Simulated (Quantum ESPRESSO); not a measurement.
The system is VClO.

```
V Cl O
1.0
     3.30000    0.00000    0.00000
     0.00000    3.78000    0.00000
     0.00000    0.00000    7.91000
V Cl O
2 2 2
Direct
  0.50000 0.00000 0.88520
  0.00000 0.50000 0.11480
  0.00000 0.00000 0.67210
  0.50000 0.50000 0.32790
  0.00000 0.00000 0.04580
  0.50000 0.50000 0.95420
```

Base run:

- Program: Quantum ESPRESSO 7.5
- Functional: LDA
- Potentials or basis: GBRV 1.5 LDA
- Cutoff: 612 eV
- Density cutoff: 4898 eV
- k mesh: 8 × 7 × 4
- Occupations: fermi-dirac, width 0.05 eV
- Spin: collinear spin, ferromagnetic start
- Starting moments: [2.0, 2.0, 0.0, 0.0, 0.0, 0.0] μB

Its results: band gap on the k mesh none (metal or under the smearing width); pressure -6.6 GPa; net moment 4.00 μB per cell; site moments V +1.49; Cl -0.00; O -0.01 μB; largest force 0.494 eV/Å.

Problem. The run is repeated on the same cell with these changes: functional from LDA to PBEsol; potentials or basis from GBRV 1.5 LDA to GBRV 1.5 PBEsol. What comes out?

Solution. Band gap on the k mesh none (metal or under the smearing width); pressure -2.8 GPa; net moment 4.00 μB per cell; site moments V +1.51; Cl -0.01; O -0.03 μB; largest force 0.285 eV/Å.

Caveats: semilocal functionals often make such compounds metallic where correlation or magnetic order opens a gap, which also shifts bond lengths.

Wall time of the runs with 6 atoms in the input: LDA band structure, 4.8 min; PBEsol band structure, 5 min. They ran on 2 MPI ranks of Arm Neoverse V2. The times give a sense of scale, and aren't a controlled comparison. The hosts were shared, so the times are rough.
